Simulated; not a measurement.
# Zr2Au (I4/mmm): convergence with xc grid

Aim: find how far xc grid must go before the results for Zr2Au settle, at PBEsol. This setting moves, with any that are tied to it; all else stays.

Program: an electronic-structure code. These are calculated values, not measurements. Logs are shortened: lines on timing, memory, paths and dates and some standing lists are left out, and cuts for length are marked.

### 1 The structure

It takes space group I4/mmm (No. 139, tetragonal). The conventional cell has a = 3.272 Å, b = 3.272 Å, c = 11.500 Å, α = 90.00°, β = 90.00°, γ = 90.00°. Around Au (site symmetry 4/mmm) lie 8 Zr at 2.96 Å and 4 Au at 3.27 Å. Around Zr (site symmetry 4mm) lie 4 Au at 2.96 Å and 8 Zr at 3.10 to 3.27 Å.

### 2 With xc grid 1

input.yaml reads:

```yaml
crystal:
  lattice:
    - [-1.636, 1.636, 5.75]
    - [1.636, -1.636, 5.75]
    - [1.636, 1.636, -5.75]
  atoms:
    - { symbol: Au, position: [0.0, 0.0, 0.0] }
    - { symbol: Zr, position: [0.66, 0.66, 0.0] }
    - { symbol: Zr, position: [0.34, 0.34, 0.0] }
hamiltonian:
  xc: pbesol
  pseudopotentials: { kind: paw_fr }
magnetization:
  noncollinear: true
  spin_orbit: true
kpoints:
  mp_grid: { grid: [10, 10, 10] }
scf:
  occupations: { method: cold, width: 0.05 }
output:
  forces: true
  stress: true
  eigenvalues: true
basis:
  xc_grid: 1
```

Potentials or basis: built-in PAW.

Command:

```sh
$ dft run input.yaml --threads 2 --pin off --max-ram 5632MiB --backend cpu --events-out ev --progress --plain --runs-dir out
```

The program printed:

```text
Warning: RAYON_NUM_THREADS=2 ignored (pool sized by the plan → 2); use --threads N
basis.fft_grid_basis auto: the FFT boxes are laid along the combinations [[1, 0, 1], [0, 1, 1], [0, 0, 1]] of the cell's own vectors, 3.272, 3.272 and 6.198 Å long. The dense box has 24×24×45 points. Along the cell's own vectors, as sized, it would have 45×45×45, 3.52 times as many. Of the 16 symmetry operations that the crystal satisfies within crystal.symmetry.tolerance (time reversal apart; of a slab, those that keep its plane) the dense box along the cell's own vectors carries 16, and the one as laid loses 12 of those. basis.fft_grid_basis: typed keeps the cell's own vectors: state it where this run's energies or levels are differenced outside the engine with another run's, or held beside a run that keeps those vectors.
Engine: dft, aarch64-unknown-linux-gnu
Pseudopotentials: kind: paw_fr
Pseudopotential: Au, paw_fr, valence charge 19, recommended cutoff 420 eV (normal), Au.paw#standard-fr
Pseudopotential: Zr, paw_fr, valence charge 12, recommended cutoff 420 eV (normal), Zr.paw#standard-fr
Functional definition: PBEsol
  exchange = pbesol_x
  correlation = pbesol_c
non-collinear run that drives no moment, with spin-orbit: no starting moment large enough to seed its density (crystal.atoms[].spin), no starting occupations that ask for one, no magnetisation constraint and no magnetic field, so the semilocal B_xc is pinned to zero
Crystal: 3 atoms, lattice volume = 61.559 Å³
Basis set: ecut = 420 eV, 1215 PW (Γ), FFT grids on a1+a3, a2+a3, a3
Bands: 52, of which v1, the nominal top of the filled ones, is band 43 counted from 1 (42 counted from 0)
Symmetry: 16 space group operations + 16 with time reversal
Magnetic group: BNS 139.532 (UNI 1192), of the structure as read, at distance tolerance 3.9e-5 Å
k-points: 102 of 1000
Projection manifold: j_resolved (fully-relativistic pseudo-atomic orbitals)
Non-local potential: Au, projectors of the file, l = 0: 3, l = 1: 4, l = 2: 4, l = 3: 2
Non-local potential: Zr, projectors of the file, l = 0: 3, l = 1: 4, l = 2: 4, l = 3: 4
PAW form: soft (Blöchl's): semilocal exchange-correlation on the pseudo side does not see the compensation charge
PAW frozen core: Au, regenerated for the run's functional, and the local potential with it (the file was generated under x = pbe(κ = 0.804, μ = 0.2195149727645171), c = pbe(β = 0.06672455060314922))
PAW frozen core: Zr, regenerated for the run's functional, and the local potential with it (the file was generated under x = pbe(κ = 0.804, μ = 0.2195149727645171), c = pbe(β = 0.06672455060314922))
PAW one-centre angular grid: Au, 590 points (default); XC on 64 Gauss nodes
PAW one-centre angular grid: Zr, 590 points (default); XC on 64 Gauss nodes
Initial density: superposition of atomic densities (chi_scale 0.1, normalization cell, long waves kept (reshape's long-wave potential 0.05 eV rms))
Initial wavefunctions: pseudopotential atomic-orbital guess
Functional: x = pbesol(κ = 0.804, μ = 0.12345679012345678), c = pbesol(β = 0.046)
[... 15 lines left out ...]
Stability not checked: this state was not tested for a lower state beside it, because cold or Methfessel-Paxton smearing, or corrected tetrahedra, fill the levels in a way that the test cannot read (fill_not_monotonic; see scf.lower_state_search)
Magnetization: |M| = 0.0000 μB,  M = (+0.0000, +0.0000, +0.0000) μB
Absolute magnetization: 0.0000 μB (∫|m|)
  site 0: m = (+0.0000, +0.0000, +0.0000) μB, |m| = 0.0000 μB  (R = 1.22 Å)
  site 1: m = (+0.0000, +0.0000, +0.0000) μB, |m| = 0.0000 μB  (R = 1.22 Å)
  site 2: m = (+0.0000, +0.0000, +0.0000) μB, |m| = 0.0000 μB  (R = 1.22 Å)
Free energy (F): -21304.158600 eV
Harris-Foulkes:  -21304.158600 eV  (|F-HF|=2.58e-8)
Internal energy: -21304.158377 eV  (E = F + TS)
E sigma→0 (E₀):  -21304.158526 eV
Entropy (-TS):   -0.000223 eV (-0.074 meV/atom)
Fermi energy:    16.467871 eV
--- Per-component energies (eV) ---
  E_band       = -447.713928
  E_kinetic    = 1270.445854
  E_local      = -3456.573737  (includes V_loc(G=0)·N_el)
  E_nonlocal   = 224.070170
  E_hartree    = 1345.623705
  E_xc         = -549.247278
  E_vxc        = -657.582814  (∫ρ·V_xc dr)
  E_paw        = -15393.165131  (= ΣΔE_a)
  E_vpaw       = -519.313572  (= ΣTr[D̂ρ^β])
  E_aug_tail   = 0.001310  (compensation charges beyond the density's cutoff)
  E_ewald      = -4745.961174
  E_core_change = 0.647904  (= ΣΔE_core)
  E_smearing   = -0.000223  (= −TS)
  E_closure    = 0.000000  (closes the sum)
  Σ components = -21304.158600   (vs F -21304.158600, Δ=0.00e0)
--- Forces (eV/Å), atoms counted from 1 ---
  atom   1  Au    -0.00000000     0.00000000     0.00000000
  atom   2  Zr     0.00000000    -0.00000000    -0.11128666
  atom   3  Zr     0.00000000    -0.00000000     0.11128666
  max |Σ_I F_I| component: 4.77e-18 eV/Å
--- Stress (GPa, compression-positive) ---
       -0.545283       0.000000      -0.000000
        0.000000      -0.545283      -0.000000
       -0.000000      -0.000000      -0.557809
  P = ⅓ Tr σ = -0.5495 GPa (-5.495 kbar)
--- Band table (eV; the first three rows and the last of 102) ---
  k-point 0: bands = ["-89.7443", "-89.7443", "-53.4897", "-53.4897", "-36.8688", "-36.8688", "-36.8463", "-36.8463", "-32.4252", "-32.4252", "-32.2846", "-32.2846", "-11.6991", "-11.6991", "-11.3514", "-11.3514", "-10.0543", "-10.0543", "-9.7854", "-9.7854", "-9.5666", "-9.5666", "-9.5141", "-9.5141", "8.6571", "8.6571", "10.0966", "10.0966", "10.3931", "10.3931", "11.7990", "11.7990", "11.9280", "11.9280", "12.5717", "12.5717", "13.1700", "13.1700", "14.4903", "14.4903", "15.9306", "15.9306", "17.1147", "17.1147", "18.0997", "18.0997", "18.1973", "18.1973", "18.6839", "18.6839", "18.9612", "18.9612"]
  k-point 1: bands = ["-89.7442", "-89.7442", "-53.4903", "-53.4903", "-36.8720", "-36.8720", "-36.8467", "-36.8467", "-32.4114", "-32.4114", "-32.2842", "-32.2842", "-11.7012", "-11.7012", "-11.3918", "-11.3918", "-10.0487", "-10.0487", "-9.8293", "-9.8293", "-9.5845", "-9.5845", "-9.5543", "-9.5543", "9.0222", "9.0222", "10.1984", "10.1984", "10.4612", "10.4612", "11.7722", "11.7722", "11.8324", "11.8324", "12.4066", "12.4066", "13.6116", "13.6116", "14.7737", "14.7737", "15.6176", "15.6176", "17.1612", "17.1612", "17.5011", "17.5011", "18.0334", "18.0334", "18.0952", "18.0952", "18.8742", "18.8742"]
  k-point 2: bands = ["-89.7439", "-89.7439", "-53.4916", "-53.4916", "-36.8802", "-36.8802", "-36.8480", "-36.8480", "-32.3757", "-32.3757", "-32.2830", "-32.2830", "-11.7093", "-11.7093", "-11.4920", "-11.4920", "-10.0506", "-10.0506", "-9.9095", "-9.9095", "-9.7052", "-9.7052", "-9.5948", "-9.5948", "9.9674", "9.9674", "10.4324", "10.4324", "10.5194", "10.5194", "11.7148", "11.7148", "11.8201", "11.8201", "12.0220", "12.0220", "14.5283", "14.5283", "15.2093", "15.2093", "15.3501", "15.3501", "17.1256", "17.1256", "17.2224", "17.2224", "17.7399", "17.7399", "18.0154", "18.0154", "18.1783", "18.1783"]
  k-point 101: bands = ["-89.7443", "-89.7443", "-53.4897", "-53.4897", "-36.8688", "-36.8688", "-36.8463", "-36.8463", "-32.4184", "-32.4184", "-32.2914", "-32.2914", "-11.6686", "-11.6686", "-11.3782", "-11.3782", "-10.0000", "-10.0000", "-9.7867", "-9.7867", "-9.6332", "-9.6332", "-9.5126", "-9.5126", "9.2567", "9.2567", "10.0611", "10.0611", "10.4356", "10.4356", "11.7405", "11.7405", "11.7632", "11.7632", "11.9049", "11.9049", "12.5738", "12.5738", "15.0093", "15.0093", "15.8586", "15.8586", "16.4964", "16.4964", "17.2067", "17.2067", "17.3716", "17.3716", "19.3916", "19.3916", "19.4837", "19.4837"]
```

It took 35 s on 2 threads of Arm Neoverse V2, shared host; peak memory 0.81 GiB.

What came out:

```
Free energy            : -21304.1586 eV
Pressure               : -0.5 GPa
Largest force          : 0.111 eV/Å
Band gap on the k mesh : none (metal or under the smearing width)
```

### 3 With xc grid 2

input.yaml: that of step 2 with these lines changed.

```diff
@@ -24,2 +24,2 @@
 basis:
-  xc_grid: 1
+  xc_grid: 2
```

Potentials or basis: built-in PAW.

Command:

```sh
$ dft run input.yaml --threads 2 --pin off --max-ram 5632MiB --backend cpu --events-out ev --progress --plain --runs-dir out
```

It took 34 s on 2 threads of Arm Neoverse V2, shared host; peak memory 0.81 GiB.

What came out:

| Item | Value |
| --- | --- |
| Free energy | -21304.1586 eV |
| Pressure | -0.5 GPa |
| Largest force | 0.111 eV/Å |
| Band gap on the k mesh | none (metal or under the smearing width) |

### 4 With xc grid 3

input.yaml: that of step 3 with these lines changed.

```diff
@@ -24,2 +24,2 @@
 basis:
-  xc_grid: 2
+  xc_grid: 3
```

Command:

```sh
$ dft run input.yaml --threads 2 --pin off --max-ram 5632MiB --backend cpu --events-out ev --progress --plain --runs-dir out
```

Run time: 35 s. Hardware: 2 threads of Arm Neoverse V2, shared host; peak memory 0.83 GiB.

The run converged. Its results:

| Item | Value |
| --- | --- |
| Free energy | -21304.1586 eV |
| Pressure | -0.5 GPa |
| Largest force | 0.111 eV/Å |
| Band gap on the k mesh | none (metal or under the smearing width) |

### 5 With xc grid 4

input.yaml: that of step 4 with these lines changed.

```diff
@@ -24,2 +24,2 @@
 basis:
-  xc_grid: 3
+  xc_grid: 4
```

Command:

```sh
$ dft run input.yaml --threads 2 --pin off --max-ram 5632MiB --backend cpu --events-out ev --progress --plain --runs-dir out
```

Wall time 35 s (2 threads of Arm Neoverse V2, shared host); peak memory 0.87 GiB.

Results (log left out):

```
Free energy            : -21304.1586 eV
Pressure               : -0.5 GPa
Largest force          : 0.111 eV/Å
Band gap on the k mesh : none (metal or under the smearing width)
```

### 6 With xc grid 5

input.yaml: that of step 5 with these lines changed.

```diff
@@ -24,2 +24,2 @@
 basis:
-  xc_grid: 4
+  xc_grid: 5
```

Potentials or basis: built-in PAW.

Command:

```sh
$ dft run input.yaml --threads 2 --pin off --max-ram 5632MiB --backend cpu --events-out ev --progress --plain --runs-dir out
```

It took 36 s on 2 threads of Arm Neoverse V2, shared host; peak memory 0.91 GiB.

It converged, with:

```
Free energy            : -21304.1586 eV
Pressure               : -0.5 GPa
Largest force          : 0.111 eV/Å
Band gap on the k mesh : none (metal or under the smearing width)
```

### 7 Summary

```csv
xc grid,"energy less the tightest run, at zero smearing (meV/atom)",SCF cycles,CPU time (s),peak memory (GiB)
1,0.00,10,69,0.81
2,0.00,10,68,0.81
3,0.00,10,69,0.83
4,0.00,10,70,0.87
5,0.00,10,72,0.91
```

Against the tightest run, the energy stays within 1 meV/atom from 1 on. The tightest run that finished is the yardstick and may itself not be fully converged.

Caveats: the PAW data sets come from PBE, with cores solved anew for the run's functional, which leaves a small shift of forces and pressure.
